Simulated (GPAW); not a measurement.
**MnPt in GPAW: convergence with bands over the usual count**

The system is MnPt.

```xyz
2
Lattice="2.8300 0.0000 0.0000 0.0000 2.8300 0.0000 0.0000 0.0000 3.6600" Properties=species:S:1:pos:R:3 pbc="T T T"
Pt    1.4150    1.4150    1.8300
Mn    0.0000    0.0000    0.0000
```

| Quantity | Value |
| --- | --- |
| Program | GPAW 26.7.0 |
| Task | convergence study |
| Functional | PBE |
| Potentials or basis | GPAW PAW data sets (gpaw-data 1.2.1) |
| Cutoff | 600 eV |
| Basis | pw |
| k mesh | 6 × 6 × 5 |
| Occupations | fermi-dirac, width 0.05 eV |
| Spin | collinear spin, ferromagnetic start |
| Starting moments | [0.0, 4.0] μB |

These are the settings of the first run; the series varies bands over the usual count, with any setting tied to it.

Hardware: 1 thread of INTEL(R) XEON(R) PLATINUM 8581C CPU @ 2.10GHz (Emerald Rapids), on a shared host.

```
bands over the usual count  energy less the tightest run, at zero smearing (meV/atom)  SCF cycles  CPU time (s)  peak memory (GiB)
                      0.72                                                       0.00          13            19               0.17
                       0.8                                                       0.00          13            18               0.17
                       0.9                                                       0.00          13            19               0.17
                         1                                                       0.00          13            24               0.17
                       1.3                                                       0.00          13            30               0.18
                       1.7                                                       0.00          13            38               0.19
                       2.5                                                       0.00          13            50               0.21
```

Against the tightest run, the energy stays within 1 meV/atom from 0.72 on. The tightest run that finished is the yardstick and may itself not be fully converged.

Caveat, for the tightest run too: the k mesh is coarse (spacing up to 0.37 Å⁻¹), so the values aren't converged. Spin-orbit coupling is left out, which matters for the levels of Pt.
